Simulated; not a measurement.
The system is TiAu.

```
Au Ti
1.0
     3.25400    0.00000    0.00000
     0.00000    3.25400    0.00000
     0.00000    0.00000    3.25400
Au Ti
1 1
Direct
  0.00000 0.00000 0.00000
  0.50000 0.50000 0.50000
```

Measurements of this composition are mostly on another form, of space group No. 51.

Program: an electronic-structure code. Alike in all runs: task band structure; potentials or basis all-electron LAPW, scalar-relativistic; no spin polarisation; cell as given; k mesh 8 × 8 × 8; smearing fermi-dirac 0.05 eV; basis error allowed 0.001 eV/atom.

Order these runs on this cell by their pressure, lowest first.
A. level PBEsol; cutoff (eV) 244
B. level LDA; cutoff (eV) 244
C. level r2SCAN; cutoff (eV) 245

B (-9.2 GPa), A (-5.0 GPa), C (-1.8 GPa).

Timing: 3 timed runs behind this (inputs of 2 atoms) needed 21 to 47 s of wall time each, on one thread of AMD EPYC 7R43 (Zen 3) or Intel Xeon at 2.5 GHz (Skylake/Cascade Lake). The hosts were shared with other jobs. The program was a development build.
